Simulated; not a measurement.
Take a crystal in which Mg has been replaced by Ca on all its sites, with the cell rescaled by a rough guess (in some cases also distorted within its space group) and nothing relaxed:

```
Ca Sn
1.0
     3.50778    0.00000    0.00000
    -1.75389    3.03783    0.00000
     0.00000    0.00000   11.03260
Ca Sn
2 2
Direct
  0.66667 0.33333 0.88069
  0.33333 0.66667 0.11931
  0.33333 0.66667 0.64021
  0.66667 0.33333 0.35979
```

Computed with DFT PBEsol, scalar-relativistic, plane waves, PAW.

Settings: cutoff 420 eV, Γ-centred mesh 15×15×4 on the computed 4-atom cell, Gaussian smearing of 0.10 eV; no spin polarisation.

Problem. Will this cell want to expand or contract, and how hard?

Solution. The pressure is 1.6 GPa (positive in compression), so the cell would expand.

Problem. Is it a metal on this mesh?

Solution. Yes, a band crosses the Fermi level.

Problem. What is its energy against the elements in their standard states?

Solution. +0.048 eV/atom at this unrelaxed geometry, with the elements in the same functional.

Cost: 3 timed runs behind this took 0.71 to 24 s of wall time each, on 1 to 4 threads (processor not recorded). For example: PBEsol single point, 22 s on one thread. The program was a development build.
